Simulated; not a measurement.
Crystal: Sc2BC2.

```
Sc C B
1.0
    -1.66295    1.66295    5.33705
     1.66295   -1.66295    5.33705
     1.66295    1.66295   -5.33705
Sc C B
2 2 1
Direct
  0.65241 0.65241 0.00000
  0.34759 0.34759 0.00000
  0.86184 0.86184 0.00000
  0.13816 0.13816 0.00000
  0.00000 0.00000 0.00000
```

Base run:

```yaml
Program: an electronic-structure code
Functional: LDA
Potentials_or_basis: built-in PAW
Cutoff: "420 eV (not typed: the program's choice for these potentials)"
k_mesh: 11 × 11 × 11
Occupations: fermi-dirac, width 0.05 eV
Spin: no spin polarisation
Hubbard_terms: Sc d U = 6 eV
```

Its results: band gap on the k mesh none (metal or under the smearing width); pressure 1.7 GPa; largest force 0.379 eV/Å.

Task: The run is repeated on the same cell with these changes: hubbard terms from Sc d U = 6 eV to Sc d U = 3 eV. What comes out?

Result: Band gap on the k mesh none (metal or under the smearing width); pressure -3.1 GPa; largest force 0.085 eV/Å.

Caveats: U without spin polarisation on a metal has little footing; the PAW data sets come from PBE, with cores solved anew for the run's functional, which leaves a small shift of forces and pressure; the U is typed as a test and isn't derived for this compound; the density of states is complete only up to the lowest level of the last band computed.

Time and hardware: two timed runs behind this (inputs of 5 atoms) took 21 s of wall time each, on 2 threads of Arm Neoverse V2. Launch command: `dft run input.yaml --threads 2 --pin off --max-ram 5632MiB --backend cpu --events-out ev --progress --plain --runs-dir out`. The hosts were shared, and the program was a development build.
